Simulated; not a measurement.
**ScAg: a single-point run**

Aim: a sound single-point run of ScAg. The structure is shown as the input types it.

Program: an electronic-structure code. Level of theory: DFT, PBEsol, PAW with the program's default frozen-core files, scalar-relativistic; levels and slopes on a fine mesh, independent-particle optical spectra. These are calculated values, not measurements.

1 further run of the same task is left out (it didn't finish).

### Step 1. Starting point

Symmetry: Pm-3m, No. 221, cubic system. The conventional cell has a = 3.384 Å, b = 3.384 Å, c = 3.384 Å, α = 90.00°, β = 90.00°, γ = 90.00°. Sc (site symmetry m-3m) is surrounded by 8 Ag at 2.93 Å. Ag (site symmetry m-3m) is surrounded by 8 Sc at 2.93 Å.

As a file:

```
CELL_PARAMETERS angstrom
3.38364 0.00000 0.00000
0.00000 3.38364 0.00000
0.00000 0.00000 3.38364
ATOMIC_POSITIONS crystal
Sc 0.50000 0.50000 0.50000
Ag 0.00000 0.00000 0.00000
```

### Step 2. Running it

input.yaml

```yaml
crystal:
  lattice:
    - [3.38364446018, 0.0, 0.0]
    - [0.0, 3.38364446018, 0.0]
    - [0.0, 0.0, 3.38364446018]
  atoms:
    - { symbol: Sc, position: [0.5, 0.5, 0.5] }
    - { symbol: Ag, position: [0.0, 0.0, 0.0] }
kpoints:
  mp_grid: { grid: [1, 1, 1] }
scf:
  occupations: { method: fermi_dirac, width: 0.1 }
  max_iter: 50
hamiltonian:
  xc: pbesol
  pseudopotentials: { kind: paw }
output:
  forces: true
  stress: true
  eigenvalues: true
  eigenstates:
    nscf_kmesh: { grid: [16, 16, 16] }
    de_dk: true
    e_range: [-14, 14]
  optics:
    e_range: [0, 25]
    de: 0.2
    sigma: 0.2
    bands: { spectra_wanted_up_to: 25 }
    nscf_kmesh: { grid: [16, 16, 16] }
    drude_damping: 0.1
checkpoint:
  write: ck
  write_wavefunctions: false
```

Run with:

```
$ dft run input.yaml --threads 1 --pin off --max-ram 3072MiB --backend cpu --events-out ev --progress --plain --runs-dir out
```

**Question.** How will this run end, and is anything wrong with its input?

The program finished normally, with warnings (optics on partly filled bands). That alone doesn't make the input a sound one.

The suspect setting: kpoints.mp_grid.grid is [1, 1, 1]. Band dispersion is ignored when only one k-point is used.

Run again and compare: set kpoints.mp_grid.grid to [10, 10, 10].

Time and hardware: of two timed runs behind this (inputs of 2 atoms), the shorter took 74 s of wall time and the longer 83 s, on one thread of Intel Xeon Platinum 8488C (Sapphire Rapids). For example: PBEsol band structure, 83 s. The hosts were shared, so the times are rough. The program was a development build.
